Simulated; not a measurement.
Crystal: ScAs.

```
As Sc
1.0
     0.00000    2.73200    2.73200
     2.73200    0.00000    2.73200
     2.73200    2.73200    0.00000
As Sc
1 1
Direct
  0.50000 0.50000 0.50000
  0.00000 0.00000 0.00000
```

* Program: an electronic-structure code
* Task: relaxation of cell and atoms
* Functional: PBEsol
* Dispersion: D4
* Potentials or basis: all-electron LAPW, scalar-relativistic
* Basis error allowed: 0.001 eV/atom
* k mesh: 8 × 8 × 8
* Occupations: fermi-dirac, width 0.05 eV
* Spin: no spin polarisation

At the start: volume 20.39 Å³/atom.

Q: Where does the relaxation end?

A: Over 5 steps the energy falls by 13.3 meV/atom and the volume is 19.43 Å³/atom (-4.7 %); space group Fm-3m (No. 225, to 0.05 Å).

The path:
| step | energy change (eV) | largest force (eV/Å) | volume (Å³) |
| --- | --- | --- | --- |
| 1 | 0.0000 | 0.0000 | 40.78 |
| 2 | -0.0121 | 0.0000 | 37.52 |
| 3 | -0.0264 | 0.0000 | 38.95 |
| 4 | -0.0265 | 0.0000 | 38.86 |
| 5 | -0.0265 | 0.0000 | 38.86 |

Final structure:
```
CELL_PARAMETERS angstrom
0.00000 2.68835 2.68835
2.68835 0.00000 2.68835
2.68835 2.68835 0.00000
ATOMIC_POSITIONS crystal
As 0.50000 0.50000 0.50000
Sc 0.00000 0.00000 0.00000
```

Run time: the PBEsol+D4 cell relaxation behind this (2 atoms in its input) took 25 s of wall time on one thread of Arm Neoverse V1, with a peak memory of 0.29 GiB. The command was `dft run input.yaml --threads 1 --pin off --max-ram 3072MiB --backend cpu --events-out ev --progress --plain --runs-dir out`. The host was shared, and the program was a development build.
